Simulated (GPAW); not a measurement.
# Ag (Fm-3m) in GPAW: further runs, part 2 of 2

GPAW 26.7.0. The steps go on from the part before.

**3. Equation of state, PBEsol**

Contents of run.py:

```python
import spglib
from ase import Atoms
from ase.eos import EquationOfState
from ase.io import Trajectory, read
from ase.units import GPa
from gpaw import GPAW, PW, setup_paths

setup_paths.insert(0, '.')

atoms = read('Ag.cif')
cell, positions, numbers = spglib.find_primitive(
    (atoms.cell[:], atoms.get_scaled_positions(), atoms.numbers), symprec=1e-4)
atoms = Atoms(numbers, cell=cell, scaled_positions=positions, pbc=True)

traj = Trajectory('eos.traj', 'w')
volumes, energies = [], []
for x in [0.94, 0.96, 0.98, 1.0, 1.02, 1.04, 1.06]:
    a = atoms.copy()
    a.set_cell(atoms.cell * x**(1 / 3), scale_atoms=True)
    calc = GPAW(mode=PW(600),
                xc='PBEsol',
                kpts={'size': (11, 11, 11), 'gamma': True},
                occupations={'name': 'fermi-dirac', 'width': 0.05},
                nbands=18,
                convergence={'density': 1e-05, 'energy': 1e-05},
                maxiter=150,
                txt=f'eos-{x:.2f}.txt')
    a.calc = calc
    energies.append(a.get_potential_energy(force_consistent=True))
    volumes.append(a.get_volume())
    p = -a.get_stress()[:3].mean() / GPa
    calc.write(f'eos-{x:.2f}.gpw')
    traj.write(a)
    print(f'{x:.2f} {volumes[-1]:10.4f} A^3 {energies[-1]:14.6f} eV {p:9.3f} GPa', flush=True)

v0, e0, B = EquationOfState(volumes, energies, eos='birchmurnaghan').fit()
print(f'V0 = {v0:.4f} A^3, E0 = {e0:.6f} eV, B0 = {B / GPa:.2f} GPa')
```

Ag.cif is that of step 2.

Potentials or basis: PAW data sets generated in the run's folder for this functional, pw.

On the command line:

```console
gpaw-setup -f PBEsol Ag
OMP_NUM_THREADS=1 python run.py
```

Log:

```text
__  _  _
 | _ |_)|_||  |
 |__||  | ||/\| - 26.7.0

Input parameters:
  mode=PW(ecut=600.0),
  convergence={'density': 1e-05, 'energy': 1e-05},
  kpts=MonkhorstPack(size=(11, 11, 11), gamma=True),
  maxiter=150,
  nbands=18,
  occupations=Occupations(name='fermi-dirac', width=0.05),
  xc=XC(name='PBEsol')

Diagonalizing LCAO Hamiltonian
Converting LCAO to pw mode

       Ag

Atoms  # Å, Bohr magnetons
|   | symbol |        x |        y |        z |    initial magnetic moments |
|---|--------|----------|----------|----------|-----------------------------|
| 0 |     Ag | 0.000000 | 0.000000 | 0.000000 | ( 0.0000,  0.0000,  0.0000) |

Unit cell  # Å
| periodic |        x |        y |        z |  lengths |    angles |
|----------|----------|----------|----------|----------|-----------|
|      yes | 0.000000 | 2.001050 | 2.001050 | 2.829911 | 60.000000 |
|      yes | 2.001050 | 0.000000 | 2.001050 | 2.829911 | 60.000000 |
|      yes | 2.001050 | 2.001050 | 0.000000 | 2.829911 | 60.000000 |

Number of symmetries: 48
Symmetry operations  # r_c * U_cc + t_c -> r_c
|    | kind |            matrix            |
|----|------|------------------------------|
|  0 |  σ   |  1, 0, 0,  1, 0,-1,  1,-1, 0 |
|  1 |  C2  |  1, 0, 0,  1,-1, 0,  1, 0,-1 |
|  2 |  E   |  1, 0, 0,  0, 1, 0,  0, 0, 1 |
|  3 |  σ   |  1, 0, 0,  0, 0, 1,  0, 1, 0 |
|  4 |  C4  |  1, 0,-1,  1, 0, 0,  1,-1, 0 |
|  5 |  S6  |  1, 0,-1,  1,-1, 0,  1, 0, 0 |
|  6 |  σ   |  1, 0,-1,  0, 1,-1,  0, 0,-1 |
|  7 |  C3  |  1, 0,-1,  0, 0,-1,  0, 1,-1 |
|  8 |  S6  |  1,-1, 0,  1, 0, 0,  1, 0,-1 |
|  9 |  C4  |  1,-1, 0,  1, 0,-1,  1, 0, 0 |
| 10 |  C3  |  1,-1, 0,  0,-1, 1,  0,-1, 0 |
| 11 |  σ   |  1,-1, 0,  0,-1, 0,  0,-1, 1 |
| 12 |  σ   |  0, 1, 0,  1, 0, 0,  0, 0, 1 |
| 13 |  C4  |  0, 1, 0,  0, 1,-1, -1, 1, 0 |
| 14 |  C3  |  0, 1, 0,  0, 0, 1,  1, 0, 0 |
| 15 |  S6  |  0, 1, 0, -1, 1, 0,  0, 1,-1 |
| 16 |  C2  |  0, 1,-1,  1, 0,-1,  0, 0,-1 |
| 17 |  σ   |  0, 1,-1,  0, 1, 0, -1, 1, 0 |
| 18 |  S4  |  0, 1,-1,  0, 0,-1,  1, 0,-1 |
| 19 |  C4  |  0, 1,-1, -1, 1, 0,  0, 1, 0 |
| 20 |  C3  |  0, 0, 1,  1, 0, 0,  0, 1, 0 |
| 21 |  σ   |  0, 0, 1,  0, 1, 0,  1, 0, 0 |
| 22 |  S6  |  0, 0, 1,  0,-1, 1, -1, 0, 1 |
| 23 |  C4  |  0, 0, 1, -1, 0, 1,  0,-1, 1 |
| 24 |  S4  |  0, 0,-1,  1, 0,-1,  0, 1,-1 |
| 25 |  C3  |  0, 0,-1,  0, 1,-1,  1, 0,-1 |
| 26 |  C2  |  0, 0,-1,  0,-1, 0, -1, 0, 0 |
| 27 |  S6  |  0, 0,-1, -1, 0, 0,  0,-1, 0 |
| 28 |  S4  |  0,-1, 1,  1,-1, 0,  0,-1, 0 |
| 29 |  C4  |  0,-1, 1,  0, 0, 1, -1, 0, 1 |
| 30 |  C2  |  0,-1, 1,  0,-1, 0,  1,-1, 0 |
| 31 |  σ   |  0,-1, 1, -1, 0, 1,  0, 0, 1 |
| 32 |  C3  |  0,-1, 0,  1,-1, 0,  0,-1, 1 |
| 33 |  S6  |  0,-1, 0,  0, 0,-1, -1, 0, 0 |
| 34 |  S4  |  0,-1, 0,  0,-1, 1,  1,-1, 0 |
| 35 |  C2  |  0,-1, 0, -1, 0, 0,  0, 0,-1 |
| 36 |  C2  | -1, 1, 0,  0, 1, 0,  0, 1,-1 |
| 37 |  S6  | -1, 1, 0,  0, 1,-1,  0, 1, 0 |
| 38 |  S4  | -1, 1, 0, -1, 0, 1, -1, 0, 0 |
| 39 |  C3  | -1, 1, 0, -1, 0, 0, -1, 0, 1 |
| 40 |  S6  | -1, 0, 1,  0, 0, 1,  0,-1, 1 |
| 41 |  C2  | -1, 0, 1,  0,-1, 1,  0, 0, 1 |
| 42 |  C3  | -1, 0, 1, -1, 1, 0, -1, 0, 0 |
| 43 |  S4  | -1, 0, 1, -1, 0, 0, -1, 1, 0 |
| 44 |  C2  | -1, 0, 0,  0, 0,-1,  0,-1, 0 |
| 45 |  i   | -1, 0, 0,  0,-1, 0,  0, 0,-1 |
| 46 |  σ   | -1, 0, 0, -1, 1, 0, -1, 0, 1 |
| 47 |  C2  | -1, 0, 0, -1, 0, 1, -1, 1, 0 |

BZ-sampling:
  Number of BZ points: 1331
  Number of IBZ points: 56

  Monkhorst-Pack size: [11, 11, 11]
  Monkhorst-Pack shift: [0, 0, 0]

K-points  # in reciprocal-cell coordinates
|     |                                coordinates |     weight |
|-----|--------------------------------------------|------------|
|   0 | (  0.00000000,   0.00000000,   0.00000000) | 0.00075131 |
|   1 | (  0.09090909,   0.09090909,   0.00000000) | 0.00450789 |
|   2 | (  0.09090909,   0.09090909,   0.09090909) | 0.00601052 |
|   3 | (  0.18181818,   0.09090909,   0.09090909) | 0.00901578 |
|   4 | (  0.18181818,   0.18181818,   0.00000000) | 0.00450789 |
|   5 | (  0.18181818,   0.18181818,   0.09090909) | 0.01803156 |
|   6 | (  0.18181818,   0.18181818,   0.18181818) | 0.00601052 |
|   7 | (  0.27272727,   0.18181818,   0.09090909) | 0.01803156 |
|   8 | (  0.27272727,   0.18181818,   0.18181818) | 0.01803156 |
|   9 | (  0.27272727,   0.27272727,   0.00000000) | 0.00450789 |
| ... |                                            |            |
|  55 | (  0.45454545,   0.45454545,   0.45454545) | 0.00601052 |

Plane wave coefficients: 543
Cutoff: 600.0 eV

Spin-components: 1 (collinear spins)
Bands:           18
Projectors:      6
Spin-degeneracy: 2
Datatype:        complex128

Parallelization:
  kpt:    1
  domain: 1
  band:   1

Density:
  Valence electrons: 17.0
  Components: 1
  Grid points: [16 16 16]
  Charge: 0.0  # |e|

Potential:
  Grid points: [16 16 16]

species:
  Ag:
    name:    Silver
    Z:       47.0
    valence: 17
    core:    30
    charge:  0.0  # [|e|]
    compensation charges:
      type: gauss
      rc: 0.40  # [Å]
      lmax: 2
    cutoffs:
      filter: 2.35  # [Å]
      core: 2.19  # [Å]
    projectors
    | kind |    occ | energy [eV] | rcut [Å] |
    |------|--------|-------------|----------|
    |   5s |  1.000 |      -4.417 |    1.286 |
    |   4p |  6.000 |     -58.524 |    1.328 |
    |   5p |  0.000 |      -0.670 |    1.328 |
    |   4d | 10.000 |      -7.455 |    1.180 |
    |    s |        |      22.795 |    1.286 |
    |    d |        |      19.756 |    1.180 |

    Using partial waves for Ag as LCAO basis

Reference energy: -144528.967577  # eV

eigensolver:
  PPCG
  Converge bands: occupied
  niter=2

density mixing:
  MSR1-Mixer
  Pratt-step length: 0.05
  Maximum mixing coefficient: 0.75
  Old densities: 10
  SVD Regularization: 0.005
  Good broyden scale: 1.0
  Trust region scale: 1.0
  Backstep threshold: 4.0
  History deletion threshold: 6.0
  Fourier metric: weight=20.0, sigma=0.015

occupation numbers:
  Fermi-Dirac:
    width: 0.0500  # eV

poisson solver:
  ecut: 4800.0  # eV

xc functional:
  name: PBEsol with 2 nearest neighbor stencil

convergence criteria:
- Maximum integral of absolute [dens]ity change: 1e-05 electrons / valence electron
- Maximum [total energy] change in last 3 cyles: 1e-05 eV / valence electron
- Maximum integral of absolute [eigenst]ate change: 4e-08 eV^2 / valence electron
maximum number of iterations: 150

SCF iterations
|iter     | |      energy | eigst |  dens |
|---------|-|-------------|-------|-------|
|iter:   1| |   -3.767679 | -0.53 |       |
|iter:   2| |   -3.689862 | -3.49 | -1.27 |
|iter:   3| |   -3.452515 | -3.14 | -1.33 |
|iter:   4| |   -3.448502 | -4.16 | -2.12 |
|iter:   5| |   -3.447346 | -4.31 | -2.39 |
|iter:   6| |   -3.447351 | -6.87 | -3.92 |
|iter:   7| |   -3.447352c| -7.19 | -4.19 |
|iter:   8| |   -3.447352c| -8.45c| -5.15c|

Converged in 8 steps
Energy contributions relative to reference atoms: (reference = -144528.967577)

Energy contributions:
  Kinetic:          -0.902576
  Coulomb:          -0.041955
  Zero:              0.179468
  External:          0.000000
  Xc:               -2.681399
  Entropy:          -0.001780
  Spinorbit:         0.000000
  ----------------------------
  Free energy:      -3.448242
  Extrapolated:     -3.447352

dipole moment: (-12.571583, -12.571583, -12.571583)  # |e|*Ang

Fermi level: 9.119
Eigenvalues  # (at kpt = [0.000, 0.000, 0.000])
| band index |      eig [eV] | occ [0-2] |
|------------|---------------|-----------|
|          0 |       -46.483 |     2.000 |
|          1 |       -46.483 |     2.000 |
|          2 |       -46.483 |     2.000 |
|          3 |         0.637 |     2.000 |
|          4 |         3.970 |     2.000 |
|          5 |         3.970 |     2.000 |
[... 10 lines left out ...]
|         16 |        35.210 |     0.000 |
|         17 |        41.018 |     0.000 |

No gap
No difference between direct/indirect transitions

Stress tensor  # eV/Ang^3
|         x |         y |         z |
|-----------|-----------|-----------|
| -0.030173 | -0.000000 | -0.000000 |
| -0.000000 | -0.030173 |  0.000000 |
| -0.000000 |  0.000000 | -0.030173 |

# Writing to eos-0.94.gpw (mode='')
```

Results:

```
Equilibrium volume                      : 16.61 Å³/atom
Bulk modulus                            : 119 GPa
Pressure derivative of the bulk modulus : 5.7
```

Energy against volume, from the lowest point:
```csv
volume (Å³/atom),energy (meV/atom)
16.025,8.26
16.366,1.29
16.707,0.00
17.048,3.78
17.389,11.95
17.730,23.91
18.071,39.13
```

**4. Equation of state, LDA+U**

run.py: that of step 3 with these lines changed.

```diff
@@ -1,14 +1,13 @@
-import spglib
 from ase import Atoms
 from ase.eos import EquationOfState
-from ase.io import Trajectory, read
+from ase.io import Trajectory
 from ase.units import GPa
-from gpaw import GPAW, PW, setup_paths
+from gpaw import GPAW, PW
 
-setup_paths.insert(0, '.')
-
-atoms = read('Ag.cif')
-cell, positions, numbers = spglib.find_primitive(
-    (atoms.cell[:], atoms.get_scaled_positions(), atoms.numbers), symprec=1e-4)
-atoms = Atoms(numbers, cell=cell, scaled_positions=positions, pbc=True)
+atoms = Atoms(['Ag'],
+              cell=[[0.0, 2.04275, 2.04275],
+                    [2.04275, 0.0, 2.04275],
+                    [2.04275, 2.04275, 0.0]],
+              scaled_positions=[[0.0, 0.0, 0.0]],
+              pbc=True)
 
@@ -20,5 +19,6 @@
     calc = GPAW(mode=PW(600),
-                xc='PBEsol',
+                xc='LDA',
                 kpts={'size': (11, 11, 11), 'gamma': True},
                 occupations={'name': 'fermi-dirac', 'width': 0.05},
+                setups={'Ag': ':d,2.0'},
                 nbands=18,
```

Potentials or basis: the program's PAW data sets (release 1.2.1) made for this functional, pw.

On the command line:

```console
OMP_NUM_THREADS=1 python run.py
```

The run converged. Its results:

```yaml
Equilibrium_volume: "16.04 Å³/atom (rough: see the caveat)"
Bulk_modulus: 128 GPa (rough)
```

Energy against volume, from the lowest point:
| volume (Å³/atom) | energy (meV/atom) |
| --- | --- |
| 16.025 | 0.00 |
| 16.366 | 2.52 |
| 16.707 | 10.09 |
| 17.048 | 21.98 |
| 17.389 | 37.57 |
| 17.730 | 56.33 |
| 18.071 | 77.82 |

Caveat: the minimum lies near or beyond the end of the volumes run; the U is typed as a test and isn't derived for this compound.

**5. Band structure, LDA+U**

Contents of run.py:

```python
from ase.dft.bandgap import bandgap
from ase.io import write
from ase.spacegroup import crystal
from ase.units import GPa
from gpaw import GPAW, PW

# Ag 4a
atoms = crystal(['Ag'],
                basis=[[0.0, 0.0, 0.0]],
                spacegroup=225, setting=1,  # Fm-3m
                cellpar=[4.0855, 4.0855, 4.0855, 90.0, 90.0, 90.0],
                primitive_cell=True)

calc = GPAW(mode=PW(600),
            xc='LDA',
            kpts={'size': (11, 11, 11), 'gamma': True},
            occupations={'name': 'fermi-dirac', 'width': 0.05},
            setups={'Ag': ':d,4.0'},
            nbands=18,
            convergence={'density': 1e-05, 'energy': 1e-05},
            maxiter=150,
            txt='gpaw.txt')
atoms.calc = calc
energy = atoms.get_potential_energy()
forces = atoms.get_forces()
stress = atoms.get_stress()
calc.write('gs.gpw')
write('result.traj', atoms)
print(f'Energy: {energy:.6f} eV')
print('Forces (eV/A):')
print(forces.round(4))
print('Stress (GPa):', (stress / GPa).round(3))
print('Fermi level:', round(calc.get_fermi_level(), 4), 'eV')
print(f'Gap: {bandgap(calc)[0]:.4f} eV, direct: {bandgap(calc, direct=True)[0]:.4f} eV')

path = atoms.cell.bandpath('GXWKGLUWLK,UX', npoints=60, eps=1e-4)
bs_calc = calc.fixed_density(kpts=path, symmetry='off', nbands=26,
                             convergence={'bands': 'CBM+6.0', 'eigenstates': 1e-6}, txt='bands.txt')
bs = bs_calc.band_structure()
bs.write('bs.json')
print(f'Gap on the path: {bandgap(bs_calc)[0]:.4f} eV')
```

Potentials or basis: the program's PAW data sets (release 1.2.1) made for this functional, pw.

On the command line:

```console
OMP_NUM_THREADS=1 python run.py
```

gpaw.txt:

```text
__  _  _
 | _ |_)|_||  |
 |__||  | ||/\| - 26.7.0

Input parameters:
  mode=PW(ecut=600.0),
  convergence={'density': 1e-05, 'energy': 1e-05},
  kpts=MonkhorstPack(size=(11, 11, 11), gamma=True),
  maxiter=150,
  nbands=18,
  occupations=Occupations(name='fermi-dirac', width=0.05),
  setups={'Ag': ':d,4.0'},
  xc=XC(name='LDA')

Diagonalizing LCAO Hamiltonian
Converting LCAO to pw mode

       Ag

Atoms  # Å, Bohr magnetons
|   | symbol |        x |        y |        z |    initial magnetic moments |
|---|--------|----------|----------|----------|-----------------------------|
| 0 |     Ag | 0.000000 | 0.000000 | 0.000000 | ( 0.0000,  0.0000,  0.0000) |

Unit cell  # Å
| periodic |        x |        y |        z |  lengths |    angles |
|----------|----------|----------|----------|----------|-----------|
|      yes | 0.000000 | 2.042750 | 2.042750 | 2.888885 | 60.000000 |
|      yes | 2.042750 | 0.000000 | 2.042750 | 2.888885 | 60.000000 |
|      yes | 2.042750 | 2.042750 | 0.000000 | 2.888885 | 60.000000 |

Number of symmetries: 48
Symmetry operations  # r_c * U_cc + t_c -> r_c
|    | kind |            matrix            |
|----|------|------------------------------|
|  0 |  σ   |  1, 0, 0,  1, 0,-1,  1,-1, 0 |
|  1 |  C2  |  1, 0, 0,  1,-1, 0,  1, 0,-1 |
|  2 |  E   |  1, 0, 0,  0, 1, 0,  0, 0, 1 |
|  3 |  σ   |  1, 0, 0,  0, 0, 1,  0, 1, 0 |
|  4 |  C4  |  1, 0,-1,  1, 0, 0,  1,-1, 0 |
|  5 |  S6  |  1, 0,-1,  1,-1, 0,  1, 0, 0 |
|  6 |  σ   |  1, 0,-1,  0, 1,-1,  0, 0,-1 |
|  7 |  C3  |  1, 0,-1,  0, 0,-1,  0, 1,-1 |
|  8 |  S6  |  1,-1, 0,  1, 0, 0,  1, 0,-1 |
[... 133 lines left out ...]

occupation numbers:
  Fermi-Dirac:
    width: 0.0500  # eV

poisson solver:
  ecut: 4800.0  # eV

xc functional:
  name: None

convergence criteria:
- Maximum integral of absolute [dens]ity change: 1e-05 electrons / valence electron
- Maximum [total energy] change in last 3 cyles: 1e-05 eV / valence electron
- Maximum integral of absolute [eigenst]ate change: 4e-08 eV^2 / valence electron
maximum number of iterations: 150

SCF iterations
|iter     | |      energy | eigst |  dens |
|---------|-|-------------|-------|-------|
|iter:   1| |   -3.653051 | -0.87 |       |
|iter:   2| |   -3.645311 | -3.61 | -1.71 |
|iter:   3| |   -3.614937 | -3.87 | -1.76 |
|iter:   4| |   -3.613220 | -4.51 | -2.41 |
|iter:   5| |   -3.612854 | -4.84 | -2.72 |
|iter:   6| |   -3.612855 | -7.60c| -4.17 |
|iter:   7| |   -3.612856c| -7.88c| -4.40 |
|iter:   8| |   -3.612856c| -9.17c| -5.41c|

Converged in 8 steps
Energy contributions relative to reference atoms: (reference = -144464.532253)

Energy contributions:
  Kinetic:          16.822010
  Coulomb:         -15.406113
  Zero:             -0.110480
  External:          0.000000
  Xc:               -4.916376
  Entropy:          -0.003792
  Spinorbit:         0.000000
  ----------------------------
  Free energy:      -3.614752
  Extrapolated:     -3.612856

dipole moment: (-12.676701, -12.676701, -12.676701)  # |e|*Ang

Fermi level: 7.861
Eigenvalues  # (at kpt = [0.000, 0.000, 0.000])
| band index |      eig [eV] | occ [0-2] |
|------------|---------------|-----------|
|          0 |       -46.420 |     2.000 |
|          1 |       -46.420 |     2.000 |
|          2 |       -46.420 |     2.000 |
|          3 |         0.023 |     2.000 |
|          4 |         1.777 |     2.000 |
|          5 |         1.777 |     2.000 |
[... 10 lines left out ...]
|         16 |        32.546 |     0.000 |
|         17 |        38.282 |     0.000 |

No gap
No difference between direct/indirect transitions

Forces  # eV/Ang
|        x |       y |       z |
|----------|---------|---------|
| -0.00000 | 0.00000 | 0.00000 |  # Ag   0

Stress tensor  # eV/Ang^3
|         x |         y |         z |
|-----------|-----------|-----------|
|  0.033571 | -0.000000 | -0.000000 |
| -0.000000 |  0.033571 |  0.000000 |
| -0.000000 |  0.000000 |  0.033571 |

# Writing to gs.gpw (mode='')
```

Results:

* Free energy: -3.6148 eV
* Pressure: -5.4 GPa
* Band gap along the path: none (metal or under the smearing width)

Levels at the corners of the path, in eV from the Fermi level:
| point | band 5 | band 6 | band 7 | band 8 | band 9 | band 10 |
| --- | --- | --- | --- | --- | --- | --- |
| Γ | -6.08 | -6.08 | -6.08 | -5.11 | -5.11 | 16.20 |
| X | -7.51 | -4.35 | -4.06 | -4.06 | 1.55 | 6.47 |
| W | -6.25 | -6.25 | -5.07 | -4.06 | 5.76 | 5.76 |
| K | -6.73 | -5.25 | -4.87 | -4.34 | 4.09 | 5.09 |
| Γ | -6.08 | -6.08 | -6.08 | -5.11 | -5.11 | 16.20 |
| L | -6.12 | -6.12 | -4.29 | -4.29 | -0.45 | 3.27 |
| U | -6.73 | -5.25 | -4.87 | -4.34 | 4.09 | 5.09 |
| W | -6.25 | -6.25 | -5.07 | -4.06 | 5.76 | 5.76 |
| L | -6.12 | -6.12 | -4.29 | -4.29 | -0.45 | 3.27 |
| K | -6.73 | -5.25 | -4.87 | -4.34 | 4.09 | 5.09 |
| U | -6.73 | -5.25 | -4.87 | -4.34 | 4.09 | 5.09 |
| X | -7.51 | -4.35 | -4.06 | -4.06 | 1.55 | 6.47 |

Caveat: U without spin polarisation on a metal has little footing; the U is typed as a test and isn't derived for this compound.
